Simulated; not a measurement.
**AgCl: energies, forces and stress near the listed structure**

Aim: see how energy, forces, stress and gap of AgCl answer to moves of single atoms, further strains and shifts, swapped elements, distortions that keep the symmetry. Nothing is relaxed unless a step says so.

Computed with an electronic-structure code (DFT PBEsol, scalar-relativistic, plane waves, PAW, unless a step's input says otherwise).

## (1) The starting structure

The structure is monoclinic, space group P2_1/m (No. 11). Conventional cell: a = 3.927 Å, b = 4.003 Å, c = 5.599 Å, α = 90.00°, β = 95.63°, γ = 90.00°. Around Ag (site symmetry m) lie 6 Cl at 2.77 to 2.90 Å. Cl (site symmetry m) is surrounded by 6 Ag at 2.77 to 2.90 Å.

Coordinates:

```cif
data_structure
_symmetry_space_group_name_H-M 'P2_1/m'
_symmetry_Int_Tables_number 11
_cell_length_a 3.9269
_cell_length_b 4.0030
_cell_length_c 5.5994
_cell_angle_alpha 90.000
_cell_angle_beta 95.628
_cell_angle_gamma 90.000
_cell_volume 87.60
loop_
_atom_site_label
_atom_site_type_symbol
_atom_site_symmetry_multiplicity
_atom_site_Wyckoff_symbol
_atom_site_fract_x
_atom_site_fract_y
_atom_site_fract_z
_atom_site_occupancy
Ag1 Ag 2 e 0.18402 0.25000 0.21808 1
Cl1 Cl 2 e 0.70766 0.75000 0.26256 1
```

The structure comes from the Materials Project (structure only).

## (2) Substitution of an element, cell strained: Cl → Br, first probe

The change: Br takes all sites of Cl, and lengths are scaled by 1.044 as a first guess of the size; strain xx, yy, zz, yz, xz, xy = -1.7, +0.3, -2.9, +0.0, +6.0, +0.0 %; atoms moved by 0.03 Å root mean square, at most 0.03 Å.

Input file input.yaml:

```yaml
crystal:
  lattice:
    - [4.0290276793, 0.0, 0.2459148355]
    - [0.0, 4.1916159906, 0.0]
    - [-0.2144753424, 0.0, 5.6156967385]
  atoms:
    - { symbol: Ag, position: [0.1803776306, 0.25, 0.2226824278] }
    - { symbol: Ag, position: [0.8196223694, 0.75, 0.7773175722] }
    - { symbol: Br, position: [0.7095401382, 0.75, 0.2576254133] }
    - { symbol: Br, position: [0.2904598618, 0.25, 0.7423745867] }
basis:
  ecutwfc: 420
kpoints:
  mp_grid: { grid: [4, 4, 4] }
hamiltonian:
  xc: pbesol
scf:
  occupations: { method: gaussian, width: 0.1 }
output:
  forces: true
  stress: true
  eigenvalues: true
```

Output, cut to the lines that bear on the results:

```text
[...]
SCF converged after 6 iterations
Free energy (F): -20518.397252 eV
[...]
E sigma→0 (E₀):  -20518.397251 eV
Entropy (-TS):   -0.000002 eV (-0.001 meV/atom)
Fermi energy:    8.205855 eV
[...]
--- Forces (eV/Å), atoms counted from 1 ---
  atom   1  Ag     0.04233915    -0.00000000     0.19190314
  atom   2  Ag    -0.04233915     0.00000000    -0.19190314
  atom   3  Br     0.04028048    -0.00000000     0.11338251
  atom   4  Br    -0.04028048     0.00000000    -0.11338251
[...]
--- Stress (GPa, compression-positive) ---
       -1.660493       0.000000      -0.760591
        0.000000      -2.069962       0.000000
       -0.760591       0.000000      -1.169417
  P = ⅓ Tr σ = -1.6333 GPa (-16.333 kbar)
--- Band table (eV; the first three rows and the last of 30) ---
[...]
```

Run time: 4.7 s. Hardware: 1 thread of an x86-64 CPU, shared host; peak memory 0.42 GiB.

## (3) One element swapped, cell strained: Cl → Br

Edit input.yaml of step 2 so:

```diff
@@ -13,3 +13,3 @@
 kpoints:
-  mp_grid: { grid: [4, 4, 4] }
+  mp_grid: { grid: [10, 8, 6] }
 hamiltonian:
@@ -17,3 +17,3 @@
 scf:
-  occupations: { method: gaussian, width: 0.1 }
+  occupations: { method: gaussian, width: 0.02 }
 output:
```

Output, cut to the lines that bear on the results:

```text
Warning: RAYON_NUM_THREADS=1 ignored (pool sized by the plan → 1); use --threads N
[...]
Pseudopotentials: kind: paw
Pseudopotential: Ag, paw, valence charge 19, recommended cutoff 420 eV (normal), Ag.paw
Pseudopotential: Br, paw, valence charge 7, recommended cutoff 420 eV (normal), Br.paw
Functional definition: PBEsol
[...]
Crystal: 4 atoms, lattice volume = 95.060 Å³
Basis set: ecut = 420 eV, 1859 PW (Γ), exchange–correlation on 54×60×80 points (8 copies of the dense FFT grid, shifted against one another)
Bands: 32, of which v1, the nominal top of the filled ones, is band 26 counted from 1 (25 counted from 0)
Symmetry: 4 space group operations
Space group: P21/m (ITA 11), of the structure as read, at distance tolerance 4.6e-5 Å
k-points: 160 of 480
[...]
SCF iter   1: F=—  HF=-20518.418173 eV  |F-HF|=—  |Δ(HF+E_count)|=         —  Δρ=5.56e-3  dr2=3.04e-2  ethr=1.77e-3  ⟨swp⟩=7.0  Hψ=22163  notcnv=0
[...]
SCF iter   6: F=-20518.410616 eV  HF=-20518.410616 eV  |F-HF|=5.50e-8  |Δ(HF+E_count)|=   1.50e-6  Δρ=8.65e-6  dr2=6.58e-8  ethr=1.92e-10  ⟨swp⟩=7.2  Hψ=24713  notcnv=0
[...]
SCF converged after 6 iterations
Free energy (F): -20518.410616 eV
[...]
E sigma→0 (E₀):  -20518.410616 eV
Fermi energy:    8.199771 eV
[...]
--- Forces (eV/Å), atoms counted from 1 ---
  atom   1  Ag     0.04249146    -0.00000000     0.19597973
  atom   2  Ag    -0.04249146     0.00000000    -0.19597973
  atom   3  Br     0.04112495    -0.00000000     0.11155642
  atom   4  Br    -0.04112495     0.00000000    -0.11155642
[...]
--- Stress (GPa, compression-positive) ---
       -1.828826       0.000000      -0.774019
        0.000000      -2.205623       0.000000
       -0.774019       0.000000      -1.078036
  P = ⅓ Tr σ = -1.7042 GPa (-17.042 kbar)
--- Band table (eV; the first three rows and the last of 160) ---
[...]
```

It took 17 s on 1 thread of an x86-64 CPU, shared host; peak memory 0.64 GiB.

## (4) A change within a subgroup

Against the listed cell: strain xx, yy, zz, yz, xz, xy = +5.3, +3.3, +1.3, +2.9, -2.9, -4.0 %; atoms moved by 0.25 Å root mean square, at most 0.32 Å.

Input file input.yaml:

```yaml
crystal:
  lattice:
    - [4.1330794163, -0.15707516, -0.1130941152]
    - [-0.16012188, 4.1335863627, 0.1178096732]
    - [-0.738476969, 0.1859626678, 5.6607936375]
  atoms:
    - { symbol: Ag, position: [0.1700635239, 0.2561228359, 0.1817862091] }
    - { symbol: Ag, position: [0.8235944118, 0.7230730116, 0.7852640428] }
    - { symbol: Cl, position: [0.755433261, 0.705711237, 0.2988336672] }
    - { symbol: Cl, position: [0.2509088033, 0.3150929155, 0.7341160809] }
basis:
  ecutwfc: 420
kpoints:
  mp_grid: { grid: [8, 8, 6] }
hamiltonian:
  xc: pbesol
scf:
  occupations: { method: gaussian, width: 0.02 }
output:
  forces: true
  stress: true
  eigenvalues: true
```

Output, cut to the lines that bear on the results:

```text
Warning: RAYON_NUM_THREADS=1 ignored (pool sized by the plan → 1); use --threads N
[...]
[... 2 set-up lines as earlier in the session ...]
Pseudopotential: Cl, paw, valence charge 7, recommended cutoff 420 eV (normal), Cl.paw
[... 1 set-up line as earlier in the session ...]
[...]
Crystal: 4 atoms, lattice volume = 96.150 Å³
Basis set: ecut = 420 eV, 1867 PW (Γ), exchange–correlation on 60×60×80 points (8 copies of the dense FFT grid, shifted against one another)
Bands: 32, of which v1, the nominal top of the filled ones, is band 26 counted from 1 (25 counted from 0)
Symmetry: 1 space group operations
Space group: P1 (ITA 1), of the structure as read, at distance tolerance 4.6e-5 Å
k-points: 196 of 384 (time reversal used)
[...]
SCF iter   1: F=—  HF=-17167.107103 eV  |F-HF|=—  |Δ(HF+E_count)|=         —  Δρ=6.88e-3  dr2=5.39e-2  ethr=1.77e-3  ⟨swp⟩=5.7  Hψ=24228  notcnv=0  defer=1
[...]
SCF iter   8: F=-17167.092040 eV  HF=-17167.092040 eV  |F-HF|=3.39e-9  |Δ(HF+E_count)|=   1.53e-8  Δρ=2.86e-6  dr2=7.93e-9  ethr=1.92e-10  ⟨swp⟩=4.5  Hψ=21623  notcnv=0
[...]
SCF converged after 8 iterations
Free energy (F): -17167.092040 eV
[...]
E sigma→0 (E₀):  -17167.092040 eV
Fermi energy:    6.448131 eV
[...]
--- Forces (eV/Å), atoms counted from 1 ---
  atom   1  Ag    -0.16675095     0.06232418     0.05641857
  atom   2  Ag    -0.06458030     0.03257889     0.04901570
  atom   3  Cl     0.06046973     0.19389397    -0.53425145
  atom   4  Cl     0.17086347    -0.28879560     0.42881251
[...]
--- Stress (GPa, compression-positive) ---
       -4.641939      -1.632967       1.169222
       -1.632967      -5.193057      -0.804058
        1.169222      -0.804058      -5.093654
  P = ⅓ Tr σ = -4.9762 GPa (-49.762 kbar)
--- Band table (eV; the first three rows and the last of 196) ---
[...]
```

Run time: 35 s. Hardware: 1 thread of an x86-64 CPU, shared host; peak memory 0.71 GiB.

Sizes of the forces (eV/Å): Ag1 0.19, Ag2 0.09, Cl3 0.57, Cl4 0.54.

## (5) A change within the space group

The change: strain xx, yy, zz, yz, xz, xy = -5.8, +5.5, -1.2, +0.0, -2.5, +0.0 %; atoms moved by 0.10 Å root mean square, at most 0.11 Å.

Input file input.yaml:

```yaml
crystal:
  lattice:
    - [3.700808576, 0.0, -0.0991536948]
    - [0.0, 4.223214585, 0.0]
    - [-0.6582438779, 0.0, 5.5169701968]
  atoms:
    - { symbol: Ag, position: [0.202914676, 0.25, 0.2053608144] }
    - { symbol: Ag, position: [0.797085324, 0.75, 0.7946391856] }
    - { symbol: Cl, position: [0.6894408059, 0.75, 0.2510266848] }
    - { symbol: Cl, position: [0.3105591941, 0.25, 0.7489733152] }
basis:
  ecutwfc: 420
kpoints:
  mp_grid: { grid: [8, 8, 6] }
hamiltonian:
  xc: pbesol
scf:
  occupations: { method: gaussian, width: 0.02 }
output:
  forces: true
  stress: true
  eigenvalues: true
```

Output, cut to the lines that bear on the results:

```text
Warning: RAYON_NUM_THREADS=1 ignored (pool sized by the plan → 1); use --threads N
[...]
[... 4 set-up lines as earlier in the session ...]
[...]
Crystal: 4 atoms, lattice volume = 85.951 Å³
Basis set: ecut = 420 eV, 1683 PW (Γ), exchange–correlation on 50×60×80 points (8 copies of the dense FFT grid, shifted against one another)
Bands: 32, of which v1, the nominal top of the filled ones, is band 26 counted from 1 (25 counted from 0)
[... 1 set-up line as earlier in the session ...]
Space group: P21/m (ITA 11), of the structure as read, at distance tolerance 4.4e-5 Å
k-points: 130 of 384
[...]
SCF iter   1: F=—  HF=-17167.441916 eV  |F-HF|=—  |Δ(HF+E_count)|=         —  Δρ=7.77e-3  dr2=5.80e-2  ethr=1.77e-3  ⟨swp⟩=5.8  Hψ=15893  notcnv=0
[...]
SCF iter   7: F=-17167.424848 eV  HF=-17167.424848 eV  |F-HF|=6.48e-9  |Δ(HF+E_count)|=   1.43e-7  Δρ=2.53e-6  dr2=6.67e-9  ethr=1.92e-10  ⟨swp⟩=7.1  Hψ=15868  notcnv=0
[...]
SCF converged after 7 iterations
Free energy (F): -17167.424848 eV
[...]
E sigma→0 (E₀):  -17167.424848 eV
Fermi energy:    8.113305 eV
[...]
--- Forces (eV/Å), atoms counted from 1 ---
  atom   1  Ag    -0.10608505     0.00000000     0.18147302
  atom   2  Ag     0.10608505    -0.00000000    -0.18147302
  atom   3  Cl     0.14064543     0.00000000     0.28857286
  atom   4  Cl    -0.14064543    -0.00000000    -0.28857286
[...]
--- Stress (GPa, compression-positive) ---
       -2.609629       0.000000       0.247496
        0.000000      -4.433013       0.000000
        0.247496       0.000000      -2.405021
  P = ⅓ Tr σ = -3.1492 GPa (-31.492 kbar)
--- Band table (eV; the first three rows and the last of 130) ---
[...]
```

Wall time 13 s (1 thread of an x86-64 CPU, shared host); peak memory 0.57 GiB.

## (6) A single atom displaced

Against the listed cell: atom 2 (Ag) moved by 0.04 Å.

Input file input.yaml:

```yaml
crystal:
  lattice:
    - [3.926879, 0.0, 0.0]
    - [0.0, 4.003047, 0.0]
    - [-0.549155, 0.0, 5.572425]
  atoms:
    - { symbol: Ag, position: [0.184019, 0.25, 0.218081] }
    - { symbol: Ag, position: [0.8274404822, 0.75, 0.781919] }
    - { symbol: Cl, position: [0.707658, 0.75, 0.262564] }
    - { symbol: Cl, position: [0.292342, 0.25, 0.737436] }
basis:
  ecutwfc: 420
kpoints:
  mp_grid: { grid: [8, 8, 6] }
hamiltonian:
  xc: pbesol
scf:
  occupations: { method: gaussian, width: 0.02 }
output:
  forces: true
  stress: true
  eigenvalues: true
  populations: true
```

Output, cut to the lines that bear on the results:

```text
Warning: RAYON_NUM_THREADS=1 ignored (pool sized by the plan → 1); use --threads N
[...]
[... 4 set-up lines as earlier in the session ...]
[...]
Crystal: 4 atoms, lattice volume = 87.596 Å³
Basis set: ecut = 420 eV, 1731 PW (Γ), exchange–correlation on 54×54×80 points (8 copies of the dense FFT grid, shifted against one another)
Bands: 32, of which v1, the nominal top of the filled ones, is band 26 counted from 1 (25 counted from 0)
Symmetry: 2 space group operations
Space group: Pm (ITA 6), of the structure as read, at distance tolerance 4.4e-5 Å
k-points: 130 of 384 (time reversal used)
[...]
SCF iter   1: F=—  HF=-17167.489287 eV  |F-HF|=—  |Δ(HF+E_count)|=         —  Δρ=7.38e-3  dr2=5.40e-2  ethr=1.77e-3  ⟨swp⟩=5.6  Hψ=15772  notcnv=0
[...]
SCF iter   7: F=-17167.473444 eV  HF=-17167.473444 eV  |F-HF|=4.31e-9  |Δ(HF+E_count)|=   1.57e-7  Δρ=2.50e-6  dr2=5.26e-9  ethr=1.92e-10  ⟨swp⟩=8.1  Hψ=17667  notcnv=0
[...]
SCF converged after 7 iterations
Free energy (F): -17167.473444 eV
[...]
E sigma→0 (E₀):  -17167.473444 eV
Fermi energy:    7.827793 eV
[...]
--- Forces (eV/Å), atoms counted from 1 ---
  atom   1  Ag     0.02667372    -0.00000000     0.02340567
  atom   2  Ag    -0.04937231     0.00000000    -0.00868293
  atom   3  Cl     0.07646701     0.00000000    -0.07287368
  atom   4  Cl    -0.05376717     0.00000000     0.05815274
[...]
--- Stress (GPa, compression-positive) ---
       -4.159073       0.000000       0.244494
        0.000000      -4.316800       0.000000
        0.244494       0.000000      -4.186083
  P = ⅓ Tr σ = -4.2207 GPa (-42.207 kbar)
--- Band table (eV; the first three rows and the last of 130) ---
[...]
--- Löwdin populations: 4 sites ---
  site symbol       q [e]
     0     Ag     18.4346
     1     Ag     18.4344
     2     Cl      7.4763
     3     Cl      7.4744
  spilling = 0.003464 (of n_electrons = 52.000000)
```

It took 23 s on 1 thread of an x86-64 CPU, shared host; peak memory 0.55 GiB.

Per atom:

```
atom  Löwdin electrons
 Ag1             18.43
 Ag2             18.43
 Cl3              7.48
 Cl4              7.47
```

The Löwdin counts miss 0.18 of the 52 electrons, which the atomic orbitals do not span, so they are no charges.

Sizes of the forces (eV/Å): Ag1 0.04, Ag2 0.05, Cl3 0.11, Cl4 0.08.

## (7) A distortion of lower symmetry

What differs from the listed cell: strain xx, yy, zz, yz, xz, xy = +0.1, +1.1, -0.9, -0.1, +0.5, -0.4 %; atoms moved by 0.06 Å root mean square, at most 0.07 Å.

Input file input.yaml:

```yaml
crystal:
  lattice:
    - [3.9310807605, -0.0176316867, 0.0194773198]
    - [-0.017973681, 4.0459596638, -0.0037628642]
    - [-0.5221033678, -0.0027723736, 5.5189363994]
  atoms:
    - { symbol: Ag, position: [0.1875002458, 0.2392194478, 0.2150342612] }
    - { symbol: Ag, position: [0.8124997542, 0.7607805522, 0.7849657388] }
    - { symbol: Cl, position: [0.7252466629, 0.7477055916, 0.2641744792] }
    - { symbol: Cl, position: [0.2747533371, 0.2522944084, 0.7358255208] }
basis:
  ecutwfc: 420
kpoints:
  mp_grid: { grid: [8, 8, 6] }
hamiltonian:
  xc: pbesol
scf:
  occupations: { method: gaussian, width: 0.02 }
output:
  forces: true
  stress: true
  eigenvalues: true
```

Output, cut to the lines that bear on the results:

```text
Warning: RAYON_NUM_THREADS=1 ignored (pool sized by the plan → 1); use --threads N
[...]
[... 4 set-up lines as earlier in the session ...]
[...]
Crystal: 4 atoms, lattice volume = 87.818 Å³
Basis set: ecut = 420 eV, 1727 PW (Γ), exchange–correlation on 54×60×80 points (8 copies of the dense FFT grid, shifted against one another)
Bands: 32, of which v1, the nominal top of the filled ones, is band 26 counted from 1 (25 counted from 0)
[... 1 set-up line as earlier in the session ...]
Space group: P-1 (ITA 2), of the structure as read, at distance tolerance 4.4e-5 Å
k-points: 196 of 384
[...]
SCF iter   1: F=—  HF=-17167.486858 eV  |F-HF|=—  |Δ(HF+E_count)|=         —  Δρ=7.31e-3  dr2=5.30e-2  ethr=1.77e-3  ⟨swp⟩=5.7  Hψ=23864  notcnv=0
[...]
SCF iter   7: F=-17167.471402 eV  HF=-17167.471402 eV  |F-HF|=4.82e-9  |Δ(HF+E_count)|=   1.63e-7  Δρ=2.41e-6  dr2=4.59e-9  ethr=1.92e-10  ⟨swp⟩=7.2  Hψ=24198  notcnv=0
[...]
SCF converged after 7 iterations
Free energy (F): -17167.471402 eV
[...]
E sigma→0 (E₀):  -17167.471402 eV
Fermi energy:    7.799377 eV
[...]
--- Forces (eV/Å), atoms counted from 1 ---
  atom   1  Ag     0.03784643     0.02953469     0.06442618
  atom   2  Ag    -0.03784643    -0.02953469    -0.06442618
  atom   3  Cl    -0.01186080    -0.02722187    -0.05943854
  atom   4  Cl     0.01186080     0.02722187     0.05943854
[...]
--- Stress (GPa, compression-positive) ---
       -3.776772       0.142626       0.167589
        0.142626      -4.106620      -0.102800
        0.167589      -0.102800      -3.991209
  P = ⅓ Tr σ = -3.9582 GPa (-39.582 kbar)
--- Band table (eV; the first three rows and the last of 196) ---
[...]
```

It took 20 s on 1 thread of an x86-64 CPU, shared host; peak memory 0.67 GiB.

## (8) One atom moved

Against the listed cell: atom 3 (Cl) moved by 0.38 Å.

Input file input.yaml:

```yaml
crystal:
  lattice:
    - [3.926879, 0.0, 0.0]
    - [0.0, 4.003047, 0.0]
    - [-0.549155, 0.0, 5.572425]
  atoms:
    - { symbol: Ag, position: [0.184019, 0.25, 0.218081] }
    - { symbol: Ag, position: [0.815981, 0.75, 0.781919] }
    - { symbol: Cl, position: [0.803153685, 0.75, 0.262564] }
    - { symbol: Cl, position: [0.292342, 0.25, 0.737436] }
basis:
  ecutwfc: 420
kpoints:
  mp_grid: { grid: [8, 8, 6] }
hamiltonian:
  xc: pbesol
scf:
  occupations: { method: gaussian, width: 0.02 }
output:
  forces: true
  stress: true
  eigenvalues: true
```

Output, cut to the lines that bear on the results:

```text
Warning: RAYON_NUM_THREADS=1 ignored (pool sized by the plan → 1); use --threads N
[...]
[... 4 set-up lines as earlier in the session ...]
[...]
Crystal: 4 atoms, lattice volume = 87.596 Å³
Basis set: ecut = 420 eV, 1731 PW (Γ), exchange–correlation on 54×54×80 points (8 copies of the dense FFT grid, shifted against one another)
Bands: 32, of which v1, the nominal top of the filled ones, is band 26 counted from 1 (25 counted from 0)
[... 2 set-up lines as earlier in the session ...]
k-points: 130 of 384 (time reversal used)
[...]
SCF iter   1: F=—  HF=-17167.436166 eV  |F-HF|=—  |Δ(HF+E_count)|=         —  Δρ=7.39e-3  dr2=5.40e-2  ethr=1.77e-3  ⟨swp⟩=5.7  Hψ=15969  notcnv=0
[...]
SCF iter   7: F=-17167.420707 eV  HF=-17167.420707 eV  |F-HF|=2.57e-8  |Δ(HF+E_count)|=   1.31e-7  Δρ=9.43e-6  dr2=7.57e-8  ethr=1.92e-10  ⟨swp⟩=7.4  Hψ=16277  notcnv=0
[...]
SCF converged after 7 iterations
Free energy (F): -17167.420707 eV
[...]
E sigma→0 (E₀):  -17167.420707 eV
Fermi energy:    7.951921 eV
[...]
--- Forces (eV/Å), atoms counted from 1 ---
  atom   1  Ag     0.34050212    -0.00000000    -0.05749697
  atom   2  Ag    -0.04588226     0.00000000    -0.12895218
  atom   3  Cl    -0.41667404    -0.00000000     0.04128344
  atom   4  Cl     0.12201431    -0.00000000     0.14513157
[...]
--- Stress (GPa, compression-positive) ---
       -2.556680       0.000000       0.242428
        0.000000      -1.481529       0.000000
        0.242428       0.000000      -3.180830
  P = ⅓ Tr σ = -2.4063 GPa (-24.063 kbar)
--- Band table (eV; the first three rows and the last of 130) ---
[...]
```

Wall time 20 s (1 thread of an x86-64 CPU, shared host); peak memory 0.56 GiB.

## (9) Results

| step | case | energy (meV/atom) | pressure (GPa) | largest force (eV/Å) | gap on the mesh (eV) |
| --- | --- | --- | --- | --- | --- |
| 3 | one element swapped, cell strained: Cl → Br | n/a | -1.7 | 0.20 | 0.53 |
| 4 | a change within a subgroup | +0.0 | -5.0 | 0.57 | 0.71 |
| 5 | a change within the space group | -83.2 | -3.1 | 0.32 | 0.64 |
| 6 | a single atom displaced | -95.4 | -4.2 | 0.11 | 0.67 |
| 7 | a distortion of lower symmetry | -94.8 | -4.0 | 0.08 | 0.74 |
| 8 | one atom moved | -82.2 | -2.4 | 0.42 | 0.70 |

Energies are counted from step 4, with the smearing taken to zero. Other atoms or functionals have another zero of energy (n/a). 

In words: Among the distorted cells of the listed formula and level the largest force, 0.57 eV/Å, acts on Cl3 in step 4. Among the distorted cells of the listed formula and level the gap runs from 0.64 eV to 0.74 eV.

These are semilocal Kohn-Sham gaps, which aren't the measured quantity. Such gaps usually fall short of the measured ones.
